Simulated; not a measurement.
## Field gradients of SiH8N2F6 from run to run

Cell of run 1: a structure deposited in the COD whose atoms were relaxed with PBE, the cell held.

Space group P6_3mc (No. 186); a = 5.8955, c = 9.5990 Å, γ = 120.00°.

```csv
site,Wyckoff,site symmetry,x,y,z
Si,2b,3m.,0.3333,0.6667,0.2436
H3,6c,.m.,0.5715,0.1430,0.4034
H9,6c,.m.,0.8093,0.9047,0.5542
H15,2b,3m.,0.6667,0.3333,0.2612
H17,2a,3m.,0.0000,0.0000,0.6962
N19,2b,3m.,0.6667,0.3333,0.3682
N21,2a,3m.,0.0000,0.0000,0.5891
F23,6c,.m.,0.0583,0.5292,0.1408
F29,6c,.m.,0.1955,0.3911,0.3478
```

One atom of each set is listed.

All runs are DFT with the program (plane waves and PAW, scalar-relativistic unless spin–orbit coupling is named, Γ-centred meshes, Fermi–Dirac smearing where given) in this cell.

Run 1: PBE, atoms relaxed; 420 eV, 4×4×2 k-points, smearing 0.02 eV.
Run 2: r2SCAN, at the relaxed atoms; 500 eV, 4×4×2 k-points, smearing 0.02 eV.
Run 3: PBEsol, at the relaxed atoms; 420 eV, 4×4×2 k-points, smearing 0.02 eV.

**Question.** What does each run give, and what moves the gradients most?

**Answer.** 

| run | H9 V_zz (η) | H15 V_zz (η) | F23 V_zz (η) | F29 V_zz (η) |
| --- | --- | --- | --- | --- |
| 1 | 3.08 (0.01) | 3.15 (0.00) | 11.84 (0.01) | 11.86 (0.09) |
| 2 | 3.01 (0.00) | 3.07 (0.00) | 11.93 (0.00) | 11.95 (0.08) |
| 3 | 3.13 (0.01) | 3.20 (0.00) | 11.64 (0.01) | 11.70 (0.10) |

V_zz in 10²¹ V/m²; 4 of the 9 sets of like atoms are followed. Against run 1, the gradient tensors on these sites move by at most 0.10 in run 2 (F29), 0.20 in run 3 (F23).

The lattice is static: at room temperature ammonium may turn and average the couplings of its hydrogen. In run 2 the atoms aren't at the calculated equilibrium (largest force 0.46 eV/Å). The entry's hydrogen positions were far off; the other atoms hardly move on relaxation.

Time and hardware: 3 timed runs behind this (inputs of 34 atoms) took 28 s to 2.8 min of wall time each, on one thread of Arm Neoverse V1. Launch command: `dft run input.yaml --threads 1 --pin off --max-ram 2560MiB --backend cpu --events-out ev --progress --plain --runs-dir out`. The hosts were shared, so the times are rough. The program was a development build.
